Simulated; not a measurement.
Crystal: CsH.

```
Cs H
1.0
     0.00000    3.18800    3.18800
     3.18800    0.00000    3.18800
     3.18800    3.18800    0.00000
Cs H
1 1
Direct
  0.00000 0.00000 0.00000
  0.50000 0.50000 0.50000
```

Program: an electronic-structure code. Alike in all runs: task band structure; potentials or basis built-in PAW; no spin polarisation; cell as given; k mesh 7 × 7 × 7; smearing fermi-dirac 0.05 eV.

Question: Order these runs on this cell by their band gap on the k mesh, lowest first.
A. level PBEsol; cutoff (eV) 420
B. level LDA; cutoff (eV) 420
C. level r2SCAN; cutoff (eV) 500

Answer: B (2.24 eV), A (2.41 eV), C (2.91 eV).

Caveats: the k mesh misses the band edges, so the gap on the mesh is wider than the one along the path; spin-orbit coupling is left out, which moves the levels of the heavy elements.

Run times: 3 timed runs behind this (inputs of 2 atoms) took 2 to 4.8 s of wall time each, on 1 to 2 threads of Arm Neoverse V1 or Intel Xeon at 2.3 GHz. The hosts were shared, so the times are rough. The program was a development build.
